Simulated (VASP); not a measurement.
ZrPbO3:

```
Pb Zr O
1.0
     4.20893    0.00000    0.00000
     0.00000    4.20893    0.00000
     0.00000    0.00000    4.20893
Pb Zr O
1 1 3
Direct
  0.50000 0.50000 0.50000
  0.00000 0.00000 0.00000
  0.00000 0.50000 0.00000
  0.00000 0.00000 0.50000
  0.50000 0.00000 0.00000
```

The cell is a database's computed one.

- Program: VASP 6.6.1
- Task: relaxation of cell and atoms
- Functional: r2SCAN
- Potentials or basis: VASP PAW PBE potentials, release 64 (Pb_d, Zr_sv, O)
- Cutoff: 600 eV
- k mesh: 6 × 6 × 6
- Occupations: gaussian, width 0.02 eV
- Spin: no spin polarisation

At the start: pressure -5.5 GPa; volume 14.91 Å³/atom.

Task: Where does the relaxation end?

Result: Over 3 steps the energy falls by 9.1 meV/atom and the volume is 14.41 Å³/atom (-3.4 %); space group Pm-3m (No. 221, to 0.05 Å).

The path:
| step | energy change (eV) | largest force (eV/Å) | pressure (GPa) | volume (Å³) |
| --- | --- | --- | --- | --- |
| 1 | 0.0000 | 0.0000 | -5.51 | 74.56 |
| 2 | 0.0188 | 0.0000 | 7.51 | 69.16 |
| 3 | -0.0455 | 0.0000 | -0.04 | 72.03 |

Final structure:
```
Pb Zr O
1.0
     4.16066    0.00000    0.00000
     0.00000    4.16066    0.00000
     0.00000    0.00000    4.16066
Pb Zr O
1 1 3
Direct
  0.50000 0.50000 0.50000
  0.00000 0.00000 0.00000
  0.00000 0.50000 0.00000
  0.00000 0.00000 0.50000
  0.50000 0.00000 0.00000
```

Caveat: the PAW data sets were made with another functional, which shifts forces and pressure a little.

Cost: the r2SCAN cell relaxation behind this (5 atoms in its input) took 3.2 min of wall time on 2 MPI ranks of Intel Xeon Platinum 8488C (Sapphire Rapids). The command was `mpirun -np 2 vasp_std > vasp.out`. The host was shared with other jobs.
